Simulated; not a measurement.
# MnGa4: the cost of one run

Method: DFT PBE, scalar-relativistic, plane waves, PAW.

These runs use a low cutoff (300 eV) and a coarse mesh on purpose, to show what cheap settings give: their numbers aren't properties of the material.

### 1 The starting structure

Symmetry: Im-3m, No. 229, cubic system. The conventional cell has a = 5.615 Å, b = 5.615 Å, c = 5.615 Å, α = 90.00°, β = 90.00°, γ = 90.00°. Mn (site symmetry m-3m) has 8 Ga at 2.43 Å as nearest neighbours. Around Ga (site symmetry -3m) lie 2 Mn at 2.43 Å.

Coordinates:

```
CELL_PARAMETERS angstrom
5.61499 0.00000 0.00000
0.00000 5.61499 0.00000
0.00000 0.00000 5.61499
ATOMIC_POSITIONS crystal
Mn 0.00000 0.00000 0.00000
Ga 0.25000 0.25000 0.75000
Ga 0.25000 0.75000 0.25000
Ga 0.75000 0.25000 0.25000
Ga 0.25000 0.25000 0.25000
Mn 0.50000 0.50000 0.50000
Ga 0.75000 0.75000 0.25000
Ga 0.75000 0.25000 0.75000
Ga 0.25000 0.75000 0.75000
Ga 0.75000 0.75000 0.75000
```

The moments start at Mn 1.34, -1.34 μB.

### 2 Bands and density of states at the final cell

Input file input.yaml:

```yaml
crystal:
  lattice:
    - [5.6149910839, 0.0, 0.0]
    - [0.0, 5.6149910839, 0.0]
    - [0.0, 0.0, 5.6149910839]
  atoms:
    - { symbol: Mn, position: [0.0, 0.0, 0.0], spin: 1.34 }
    - { symbol: Ga, position: [0.2500016258, 0.2500016258, -0.2500016258] }
    - { symbol: Ga, position: [0.2500016258, -0.2500016258, 0.2500016258] }
    - { symbol: Ga, position: [-0.2500016258, 0.2500016258, 0.2500016258] }
    - { symbol: Ga, position: [0.2500016258, 0.2500016258, 0.2500016258] }
    - { symbol: Mn, position: [0.5, 0.5, 0.5], spin: -1.34 }
    - { symbol: Ga, position: [0.7499983742, 0.7499983742, 0.2500016258] }
    - { symbol: Ga, position: [0.7499983742, 0.2500016258, 0.7499983742] }
    - { symbol: Ga, position: [0.2500016258, 0.7499983742, 0.7499983742] }
    - { symbol: Ga, position: [0.7499983742, 0.7499983742, 0.7499983742] }
basis:
  ecutwfc: 300
  ecutrho_ratio: 4
kpoints:
  mp_grid: { grid: [4, 4, 4] }
  band_path:
    path:
      - [[0.0, 0.0, 0.0], [0.0, 1.0, 0.0], [0.5, 0.5, 0.0], [0.0, 0.0, 0.0], [0.5, 0.5, 0.5], [0.0, 1.0, 0.0]]
      - [[0.5, 0.5, 0.5], [0.5, 0.5, 0.0]]
    npoints: 10
hamiltonian:
  xc: pbe
scf:
  occupations: { method: gaussian, width: 0.05 }
  lower_state_search: "off"
  n_extra_bands: 49
output:
  forces: true
  stress: true
  eigenvalues: true
  populations: true
  dos: { projected: true, de: 0.02, nscf_kmesh: { grid: [6, 6, 6] } }
  bader: false
magnetization:
  spin_polarized: true
checkpoint:
  read: start.run
  write: ck
  compress: false
  write_wavefunctions: false
  write_every: 100000
```

start.run is the folder with the converged state of an earlier run on this cell.

Command:

```bash
> dft run input.yaml --threads 2 --pin off --max-ram 5120MiB --backend cpu --events-out ev --progress --plain --runs-dir out
```

Q: Estimate wall time and peak memory on 2 threads of Arm Neoverse N1, shared host.

About 1.8 min, with a peak of 0.98 GiB.
